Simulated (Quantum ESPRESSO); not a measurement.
# TaRu (Pm-3m) in Quantum ESPRESSO: a series of runs

Runs on TaRu. Level: PBEsol. Tasks: relaxation of cell and atoms.

Program: Quantum ESPRESSO 7.5. These are calculated values, not measurements. Logs are shortened: lines on timing, memory, paths and dates and some standing lists are left out, and cuts for length are marked.

## Step 1: The crystal as given

Symmetry: Pm-3m, No. 221, cubic system. The conventional cell has a = 3.187 Å, b = 3.187 Å, c = 3.187 Å, α = 90.00°, β = 90.00°, γ = 90.00°. Ta (site symmetry m-3m) is surrounded by 8 Ru at 2.76 Å. Ru (site symmetry m-3m) has 8 Ta at 2.76 Å as nearest neighbours.

## Step 2: Relaxation of cell and atoms, PBEsol, target pressure 10 GPa, at which the enthalpy is minimised

pw.in

```
&CONTROL
  calculation = 'vc-relax'
  prefix = 'pwscf'
  outdir = './tmp'
  pseudo_dir = './pseudo'
  tprnfor = .true.
  tstress = .true.
  disk_io = 'low'
  nstep = 40
  forc_conv_thr = 0.0004
  etot_conv_thr = 1d-05
/
&SYSTEM
  ibrav = 0
  nat = 2
  ntyp = 2
  ecutwfc = 64
  ecutrho = 515
  nbnd = 22
  occupations = 'smearing'
  smearing = 'fd'
  degauss = 0.00367493
/
&ELECTRONS
  conv_thr = 4d-10
  electron_maxstep = 120
  mixing_beta = 0.5
/
&IONS
  ion_dynamics = 'bfgs'
/
&CELL
  cell_dynamics = 'bfgs'
  press = 100
  press_conv_thr = 0.3
/
ATOMIC_SPECIES
Ta   180.9479 ta_pbesol_v1.uspp.F.UPF
Ru   101.0700 ru_pbesol_v1.2.uspp.F.UPF
CELL_PARAMETERS angstrom
   3.1870000000    0.0000000000    0.0000000000
   0.0000000000    3.1870000000    0.0000000000
   0.0000000000    0.0000000000    3.1870000000
ATOMIC_POSITIONS crystal
Ta     0.5000000000    0.5000000000    0.5000000000
Ru     0.0000000000    0.0000000000    0.0000000000
K_POINTS automatic
8 8 8 0 0 0
```

Potentials or basis: GBRV 1.5 PBEsol.

Run with:

```console
OMP_NUM_THREADS=1 mpirun -n 2 pw.x -nk 2 -in pw.in > pw.out
```

pw.out:

```text
This program is part of the open-source Quantum ESPRESSO suite
     for quantum simulation of materials; please cite
         "P. Giannozzi et al., J. Phys.:Condens. Matter 21 395502 (2009);
         "P. Giannozzi et al., J. Phys.:Condens. Matter 29 465901 (2017);
         "P. Giannozzi et al., J. Chem. Phys. 152 154105 (2020);
     in publications or presentations arising from this work. More details at

     Message from routine setup:
     using ibrav=0 with symmetry is DISCOURAGED, use correct ibrav instead

     K-points division:     npool     =       2
     Subspace diagonalization in iterative solution of the eigenvalue problem:
     a serial algorithm will be used

     G-vector sticks info
     --------------------
     sticks:   dense  smooth     PW     G-vecs:    dense   smooth      PW
     Sum        1481     749    225                43147    15203    2553

     Using Slab Decomposition

     bravais-lattice index     =            0
     lattice parameter (alat)  =       6.0226  a.u.
     unit-cell volume          =     218.4453 (a.u.)^3
     number of atoms/cell      =            2
     number of atomic types    =            2
     number of electrons       =        29.00
     number of Kohn-Sham states=           22
     kinetic-energy cutoff     =      64.0000  Ry
     charge density cutoff     =     515.0000  Ry
     scf convergence threshold =      4.0E-10
     mixing beta               =       0.5000
     number of iterations used =            8  plain     mixing
     energy convergence thresh.=      1.0E-05
     force convergence thresh. =      4.0E-04
     press convergence thresh. =      3.0E-01
     Exchange-correlation= SLA  PW   PSX  PSC
                           (   1   4  10   8   0   0   0)
     nstep                     =           40

     celldm(1)=   6.022557  celldm(2)=   0.000000  celldm(3)=   0.000000
     celldm(4)=   0.000000  celldm(5)=   0.000000  celldm(6)=   0.000000

     crystal axes: (cart. coord. in units of alat)
               a(1) = (   1.000000   0.000000   0.000000 )
               a(2) = (   0.000000   1.000000   0.000000 )
               a(3) = (   0.000000   0.000000   1.000000 )

     reciprocal axes: (cart. coord. in units 2 pi/alat)
               b(1) = (  1.000000  0.000000  0.000000 )
               b(2) = (  0.000000  1.000000  0.000000 )
               b(3) = (  0.000000  0.000000  1.000000 )

     PseudoPot. # 1 for Ta read from file:
     ta_pbesol_v1.uspp.F.UPF
     Pseudo is Ultrasoft + core correction, Zval = 13.0
     Generated by new atomic code, or converted to UPF format
     Using radial grid of  921 points,  7 beta functions with:
                l(1) =   0
                l(2) =   0
                l(3) =   1
                l(4) =   1
                l(5) =   2
                l(6) =   2
                l(7) =   3
     Q(r) pseudized with  6 coefficients,  rinner =    1.300   1.300   1.300
                                                       1.300   1.300   1.300
                                                       1.300

     PseudoPot. # 2 for Ru read from file:
     ru_pbesol_v1.2.uspp.F.UPF
     Pseudo is Ultrasoft + core correction, Zval = 16.0
     Generated by new atomic code, or converted to UPF format
     Using radial grid of  967 points,  6 beta functions with:
                l(1) =   0
                l(2) =   0
                l(3) =   1
                l(4) =   1
                l(5) =   2
                l(6) =   2
     Q(r) pseudized with  8 coefficients,  rinner =    1.300   1.300   1.300
                                                       1.300   1.300

     atomic species   valence    mass     pseudopotential
     Ta               13.00   180.94790     Ta( 1.00)
     Ru               16.00   101.07000     Ru( 1.00)

     48 Sym. Ops., with inversion, found

   Cartesian axes

     site n.     atom                  positions (alat units)
         1        Ta     tau(   1) = (   0.5000000   0.5000000   0.5000000  )
         2        Ru     tau(   2) = (   0.0000000   0.0000000   0.0000000  )

     number of k points=    35  Fermi-Dirac smearing, width (Ry)=  0.0037
                       cart. coord. in units 2pi/alat
        k(    1) = (   0.0000000   0.0000000   0.0000000), wk =   0.0039062
        k(    2) = (   0.0000000   0.0000000   0.1250000), wk =   0.0234375
        k(    3) = (   0.0000000   0.0000000   0.2500000), wk =   0.0234375
        k(    4) = (   0.0000000   0.0000000   0.3750000), wk =   0.0234375
        k(    5) = (   0.0000000   0.0000000  -0.5000000), wk =   0.0117188
        k(    6) = (   0.0000000   0.1250000   0.1250000), wk =   0.0468750
[... 27 lines left out ...]
        k(   34) = (   0.3750000  -0.5000000  -0.5000000), wk =   0.0234375
        k(   35) = (  -0.5000000  -0.5000000  -0.5000000), wk =   0.0039062

     Dense  grid:    43147 G-vectors     FFT dimensions: (  45,  45,  45)

     Smooth grid:    15203 G-vectors     FFT dimensions: (  32,  32,  32)

     Initial potential from superposition of free atoms

     starting charge      27.9990, renormalised to      29.0000

     negative rho (up, down):  1.717E-01 0.000E+00
     Starting wfcs are   26 randomized atomic wfcs

     Self-consistent Calculation

     iteration #  1     ecut=    64.00 Ry     beta= 0.50
     Davidson diagonalization with overlap
     ethr =  1.00E-02,  avg # of iterations =  2.8
[... 331 lines left out ...]
     negative rho (up, down):  1.735E-01 0.000E+00
          total   stress  (Ry/bohr**3)                   (kbar)     P=     -110.24
  -0.00074939   0.00000000   0.00000000         -110.24        0.00        0.00
   0.00000000  -0.00074939   0.00000000            0.00     -110.24        0.00
   0.00000000   0.00000000  -0.00074939            0.00        0.00     -110.24

     BFGS Geometry Optimization
     Energy error            =      3.6E-02 Ry
     Gradient error          =      0.0E+00 Ry/Bohr
     Cell gradient error     =      2.1E+02 kbar

     number of scf cycles    =   1
     number of bfgs steps    =   0
[... 1066 lines left out ...]
     iteration #  1     ecut=    64.00 Ry     beta= 0.50
     Davidson diagonalization with overlap
     ethr =  1.00E-06,  avg # of iterations =  2.0

     Threshold (ethr) on eigenvalues was too large:
     Diagonalizing with lowered threshold

     Davidson diagonalization with overlap
     ethr =  3.45E-10,  avg # of iterations =  1.0

     negative rho (up, down):  1.738E-01 0.000E+00
[... 281 lines left out ...]
     Energy error            =      6.5E-08 Ry
     Gradient error          =      0.0E+00 Ry/Bohr
     Cell gradient error     =      6.8E-03 kbar

     bfgs converged in   5 scf cycles and   4 bfgs steps
     (criteria: energy <  1.0E-05 Ry, force <  4.0E-04 Ry/Bohr, cell <  3.0E-01 kbar)

     End of BFGS Geometry Optimization

     Final enthalpy           =    -335.9004022727 Ry

Begin final coordinates
     new unit-cell volume =    201.93943 a.u.^3 (    29.92434 Ang^3 )
     density =     15.64953 g/cm^3

CELL_PARAMETERS (angstrom)
   3.104618012   0.000000000   0.000000000
   0.000000000   3.104618012   0.000000000
   0.000000000   0.000000000   3.104618012

ATOMIC_POSITIONS (crystal)
Ta               0.5000000000        0.5000000000        0.5000000000
Ru               0.0000000000        0.0000000000        0.0000000000
End final coordinates

     Final scf calculation at the relaxed structure.
     The G-vectors are recalculated for the final unit cell
     Results may differ from those at the preceding step.

     G-vector sticks info
     --------------------
     sticks:   dense  smooth     PW     G-vecs:    dense   smooth      PW
     Sum        1413     697    221                39847    13949    2469

     Using Slab Decomposition

     bravais-lattice index     =            0
     lattice parameter (alat)  =       6.0226  a.u.
     unit-cell volume          =     201.9394 (a.u.)^3
     number of atoms/cell      =            2
     number of atomic types    =            2
     number of electrons       =        29.00
     number of Kohn-Sham states=           22
     kinetic-energy cutoff     =      64.0000  Ry
     charge density cutoff     =     515.0000  Ry
     scf convergence threshold =      4.0E-12
     mixing beta               =       0.5000
     number of iterations used =            8  plain     mixing
     press convergence thresh. =      3.0E-01
     Exchange-correlation= SLA  PW   PSX  PSC
                           (   1   4  10   8   0   0   0)

     celldm(1)=   6.022557  celldm(2)=   0.000000  celldm(3)=   0.000000
     celldm(4)=   0.000000  celldm(5)=   0.000000  celldm(6)=   0.000000

     crystal axes: (cart. coord. in units of alat)
               a(1) = (   0.974151   0.000000   0.000000 )
               a(2) = (   0.000000   0.974151   0.000000 )
               a(3) = (   0.000000   0.000000   0.974151 )

     reciprocal axes: (cart. coord. in units 2 pi/alat)
               b(1) = (  1.026535  0.000000  0.000000 )
               b(2) = (  0.000000  1.026535  0.000000 )
               b(3) = (  0.000000  0.000000  1.026535 )

     PseudoPot. # 1 for Ta read from file:
     ta_pbesol_v1.uspp.F.UPF
     Pseudo is Ultrasoft + core correction, Zval = 13.0
     Generated by new atomic code, or converted to UPF format
     Using radial grid of  921 points,  7 beta functions with:
                l(1) =   0
                l(2) =   0
                l(3) =   1
                l(4) =   1
                l(5) =   2
                l(6) =   2
                l(7) =   3
     Q(r) pseudized with  6 coefficients,  rinner =    1.300   1.300   1.300
                                                       1.300   1.300   1.300
                                                       1.300

     PseudoPot. # 2 for Ru read from file:
     ru_pbesol_v1.2.uspp.F.UPF
     Pseudo is Ultrasoft + core correction, Zval = 16.0
     Generated by new atomic code, or converted to UPF format
     Using radial grid of  967 points,  6 beta functions with:
                l(1) =   0
                l(2) =   0
                l(3) =   1
                l(4) =   1
                l(5) =   2
                l(6) =   2
     Q(r) pseudized with  8 coefficients,  rinner =    1.300   1.300   1.300
                                                       1.300   1.300

     atomic species   valence    mass     pseudopotential
     Ta               13.00   180.94790     Ta( 1.00)
     Ru               16.00   101.07000     Ru( 1.00)

     48 Sym. Ops., with inversion, found

   Cartesian axes

     site n.     atom                  positions (alat units)
         1        Ta     tau(   1) = (   0.4870753   0.4870753   0.4870753  )
         2        Ru     tau(   2) = (   0.0000000   0.0000000   0.0000000  )

     number of k points=    35  Fermi-Dirac smearing, width (Ry)=  0.0037
                       cart. coord. in units 2pi/alat
        k(    1) = (   0.0000000   0.0000000   0.0000000), wk =   0.0039062
        k(    2) = (   0.0000000   0.0000000   0.1283169), wk =   0.0234375
        k(    3) = (   0.0000000   0.0000000   0.2566338), wk =   0.0234375
        k(    4) = (   0.0000000   0.0000000   0.3849507), wk =   0.0234375
        k(    5) = (   0.0000000   0.0000000  -0.5132677), wk =   0.0117188
        k(    6) = (   0.0000000   0.1283169   0.1283169), wk =   0.0468750
[... 27 lines left out ...]
        k(   34) = (   0.3849507  -0.5132677  -0.5132677), wk =   0.0234375
        k(   35) = (  -0.5132677  -0.5132677  -0.5132677), wk =   0.0039062

     Dense  grid:    39847 G-vectors     FFT dimensions: (  45,  45,  45)

     Smooth grid:    13949 G-vectors     FFT dimensions: (  30,  30,  30)

     Initial potential from superposition of free atoms

     starting charge      27.9990, renormalised to      29.0000

     negative rho (up, down):  1.724E-01 0.000E+00
     Starting wfcs are   26 randomized atomic wfcs

     Self-consistent Calculation

     iteration #  1     ecut=    64.00 Ry     beta= 0.50
     Davidson diagonalization with overlap
     c_bands:  2 eigenvalues not converged
     c_bands:  1 eigenvalues not converged
     ethr =  1.00E-06,  avg # of iterations = 12.7

     negative rho (up, down):  1.735E-01 0.000E+00

     total energy              =    -335.66296231 Ry
     estimated scf accuracy    <       1.03971285 Ry
[... 344 lines left out ...]
     negative rho (up, down):  1.739E-01 0.000E+00
          total   stress  (Ry/bohr**3)                   (kbar)     P=      100.08
   0.00068035   0.00000000   0.00000000          100.08        0.00        0.00
   0.00000000   0.00068035   0.00000000            0.00      100.08        0.00
   0.00000000   0.00000000   0.00068035            0.00        0.00      100.08

=------------------------------------------------------------------------------=
   JOB DONE.
=------------------------------------------------------------------------------=
```

Run time: 75 s. Hardware: 2 MPI ranks of Arm Neoverse V2, shared host; peak memory 0.42 GiB.

What came out:

```
Free energy                                            : -4572.0243 eV
Relaxed volume                                         : 14.96 Å³/atom
Relaxed cell                                           : a = 3.105 Å, b = 3.105 Å, c = 3.105 Å, α = 90.00°, β = 90.00°, γ = 90.00°
Space group after relaxing (to 0.05 Å)                 : Pm-3m (No. 221)
Energy change on relaxing (the enthalpy is what falls) : -9.5 meV/atom
Ionic steps                                            : 5
Pressure after relaxing                                : 10.0 GPa
Band gap on the k mesh                                 : none (metal or under the smearing width)
```

Step by step:
```
step  energy change (eV)  largest force (eV/Å)  pressure (GPa)  volume (Å³)
   1              0.0000                0.0000          -11.02        32.37
   2              0.0653                0.0000           20.23        29.02
   3             -0.0258                0.0000            8.80        30.04
   4             -0.0194                0.0000            9.95        29.93
   5             -0.0190                0.0000           10.00        29.92
```

Final structure:
```cif
data_structure
_symmetry_space_group_name_H-M 'P 1'
_symmetry_Int_Tables_number 1
_cell_length_a 3.1046
_cell_length_b 3.1046
_cell_length_c 3.1046
_cell_angle_alpha 90.000
_cell_angle_beta 90.000
_cell_angle_gamma 90.000
_cell_volume 29.92
loop_
_atom_site_label
_atom_site_type_symbol
_atom_site_fract_x
_atom_site_fract_y
_atom_site_fract_z
_atom_site_occupancy
Ta1 Ta 0.50000 0.50000 0.50000 1
Ru1 Ru 0.00000 0.00000 0.00000 1
```

Spin-orbit coupling is left out, which matters for the levels of Ta.

## Step 3: Relaxation of cell and atoms, PBEsol, target pressure 20 GPa, at which the enthalpy is minimised

Edit pw.in of step 2 so:

```diff
@@ -33,3 +33,3 @@
   cell_dynamics = 'bfgs'
-  press = 100
+  press = 200
   press_conv_thr = 0.3
```

Potentials or basis: GBRV 1.5 PBEsol.

Run with:

```console
OMP_NUM_THREADS=1 mpirun -n 2 pw.x -nk 2 -in pw.in > pw.out
```

Run time: 78 s. Hardware: 2 MPI ranks of Arm Neoverse V2, shared host; peak memory 0.42 GiB.

The run converged. Its results:

- Free energy: -4571.9418 eV
- Relaxed volume: 14.52 Å³/atom
- Relaxed cell: a = 3.074 Å, b = 3.074 Å, c = 3.074 Å, α = 90.00°, β = 90.00°, γ = 90.00°
- Space group after relaxing (to 0.05 Å): Pm-3m (No. 221)
- Energy change on relaxing (the enthalpy is what falls): +31.5 meV/atom
- Ionic steps: 5
- Pressure after relaxing: 20.0 GPa
- Band gap on the k mesh: none (metal or under the smearing width)

The path:
```
step  energy change (eV)  largest force (eV/Å)  pressure (GPa)  volume (Å³)
   1              0.0000                0.0000          -11.02        32.37
   2              0.3500                0.0000           41.17        27.52
   3              0.0335                0.0000           16.95        29.30
   4              0.0606                0.0000           19.77        29.06
   5              0.0629                0.0000           20.00        29.04
```

Final structure:
```
Ta Ru
1.0
     3.07379    0.00000    0.00000
     0.00000    3.07379    0.00000
     0.00000    0.00000    3.07379
Ta Ru
1 1
Direct
  0.50000 0.50000 0.50000
  0.00000 0.00000 0.00000
```

Levels at points of the mesh, in eV from the Fermi level:
| k point | band 11 | band 12 | band 13 | band 14 | band 15 | band 16 | band 17 | band 18 |
| --- | --- | --- | --- | --- | --- | --- | --- | --- |
| (0.00, 0.00, 0.00) | -6.77 | -2.71 | -2.71 | -2.71 | 1.08 | 1.08 | 4.61 | 4.61 |
| (0.00, 0.00, -0.50) | -4.51 | -2.85 | -2.67 | -2.67 | -1.59 | -0.12 | -0.12 | 1.03 |
| (0.00, -0.50, -0.50) | -4.66 | -4.66 | -0.39 | 0.13 | 0.75 | 0.75 | 1.80 | 4.60 |
| (-0.50, -0.50, -0.50) | -4.12 | -3.33 | -3.33 | -3.33 | -0.30 | -0.30 | 4.82 | 4.82 |

## Step 4: Relaxation of cell and atoms, PBEsol, target pressure 30 GPa, at which the enthalpy is minimised

Edit pw.in of step 3 so:

```diff
@@ -33,3 +33,3 @@
   cell_dynamics = 'bfgs'
-  press = 200
+  press = 300
   press_conv_thr = 0.3
```

Run with:

```console
OMP_NUM_THREADS=1 mpirun -n 2 pw.x -nk 2 -in pw.in > pw.out
```

Run time: 79 s. Hardware: 2 MPI ranks of Arm Neoverse V2, shared host; peak memory 0.44 GiB.

It converged, with:

```yaml
Free_energy: -4571.8216 eV
Relaxed_volume: 14.14 Å³/atom
Relaxed_cell: a = 3.046 Å, b = 3.046 Å, c = 3.046 Å, α = 90.00°, β = 90.00°, γ = 90.00°
Space_group_after_relaxing_to_0.05_Å: Pm-3m (No. 221)
Energy_change_on_relaxing_the_enthalpy_is_what_falls: +91.4 meV/atom
Ionic_steps: 5
Pressure_after_relaxing: 30.0 GPa
Band_gap_on_the_k_mesh: none (metal or under the smearing width)
```

Step by step:
| step | energy change (eV) | largest force (eV/Å) | pressure (GPa) | volume (Å³) |
| --- | --- | --- | --- | --- |
| 1 | 0.0000 | 0.0000 | -11.02 | 32.37 |
| 2 | 0.8374 | 0.0000 | 67.32 | 26.06 |
| 3 | 0.1059 | 0.0000 | 23.92 | 28.73 |
| 4 | 0.1732 | 0.0000 | 29.31 | 28.32 |
| 5 | 0.1827 | 0.0000 | 30.01 | 28.27 |

Final structure:
```cif
data_structure
_symmetry_space_group_name_H-M 'P 1'
_symmetry_Int_Tables_number 1
_cell_length_a 3.0464
_cell_length_b 3.0464
_cell_length_c 3.0464
_cell_angle_alpha 90.000
_cell_angle_beta 90.000
_cell_angle_gamma 90.000
_cell_volume 28.27
loop_
_atom_site_label
_atom_site_type_symbol
_atom_site_fract_x
_atom_site_fract_y
_atom_site_fract_z
_atom_site_occupancy
Ta1 Ta 0.50000 0.50000 0.50000 1
Ru1 Ru 0.00000 0.00000 0.00000 1
```

Levels at points of the mesh, in eV from the Fermi level:
```csv
k point,band 12,band 13,band 14,band 15,band 16,band 17
"(0.00, 0.00, 0.00)",-2.81,-2.81,-2.81,1.09,1.09,4.77
"(0.00, 0.00, -0.50)",-3.01,-2.76,-2.76,-1.65,-0.16,-0.16
"(0.00, -0.50, -0.50)",-4.84,-0.41,0.14,0.84,0.84,1.84
"(-0.50, -0.50, -0.50)",-3.43,-3.43,-3.43,-0.30,-0.30,4.98
```

The run has no spin-orbit coupling, so splittings on Ta are missing.

## Step 5: Summary

| cell | gap on the mesh (eV) | pressure (GPa) |
| --- | --- | --- |
| relaxed to 10 GPa | none | 10.0 |
| relaxed to 20 GPa | none | 20.0 |
| relaxed to 30 GPa | none | 30.0 |

Alike in all rows: task relaxation of cell and atoms; level PBEsol; potentials or basis GBRV 1.5 PBEsol; no spin polarisation; k mesh 8 × 8 × 8; cutoff (eV) 871; smearing fermi-dirac 0.05 eV.

Total energies depend on the potentials used, so only differences within one code and one set of settings carry meaning.
